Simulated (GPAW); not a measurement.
Ag3Au4 in GPAW: the effect of functional

Slab: Ag3Au4, a slab with vacuum.

```xyz
7
Lattice="2.9152 0.0000 0.0000 -1.4576 2.5246 0.0000 0.0000 0.0000 29.1919" Properties=species:S:1:pos:R:3 pbc="T T T"
Au    0.0000    1.6831    7.5000
Ag    1.4576    0.8415    9.8653
Au    0.0000    0.0000   12.2306
Ag    0.0000    1.6831   14.5960
Au    1.4576    0.8415   16.9613
Ag    0.0000    0.0000   19.3266
Au    0.0000    1.6831   21.6919
```

The cell isn't the ideal one: the (0 0 1) slab of AgAu, cut from the database cell, not relaxed.

Alike in all runs:

| Item | Value |
| --- | --- |
| Program | GPAW 26.7.0 |
| Task | single point |
| Cutoff | 450 eV |
| Basis | pw |
| k mesh | 10 × 10 × 1 |
| Occupations | fermi-dirac, width 0.05 eV |
| Spin | no spin polarisation |

```tsv
functional	potentials or basis	largest force (eV/Å)	work function (eV)
LDA	the program's PAW data sets (release 1.2.1) made for this functional	0.41	5.28
PBEsol	PAW data sets generated in the run's folder for this functional	0.20	5.00
RPBE	the program's PAW data sets (release 1.2.1) made for this functional	0.33	4.67
r2SCAN	GPAW PAW data sets (gpaw-data 1.2.1)	0.08	4.80
vdW-DF-cx	GPAW PAW data sets (gpaw-data 1.2.1)	?	?
BEEF-vdW	GPAW PAW data sets (gpaw-data 1.2.1)	0.47	5.00
revPBE	the program's PAW data sets (release 1.2.1) made for this functional	0.28	4.69
WC	PAW data sets generated in the run's folder for this functional	0.16	4.98
```

Task: What does the run with functional vdW-DF-cx give?

Result: Largest force 0.07 eV/Å; work function 5.02 eV.

Caveats: the PAW data sets were made with another functional, which shifts forces and pressure a little (some runs).

Runs at the PBE level aren't shown here.

Timing: 8 timed runs behind this (inputs of 7 atoms) took 2 to 5.3 min of wall time each (median 3 min), on one thread of Intel Xeon Platinum 8375C (Ice Lake). Of these: revPBE single point, 2 min; RPBE single point, 2 min; PBEsol single point, 3 min; LDA single point, 3 min; vdW-DF-cx single point, 3.6 min; r2SCAN single point, 5.3 min. This isn't a like-for-like benchmark. The hosts were shared, so the times are rough.
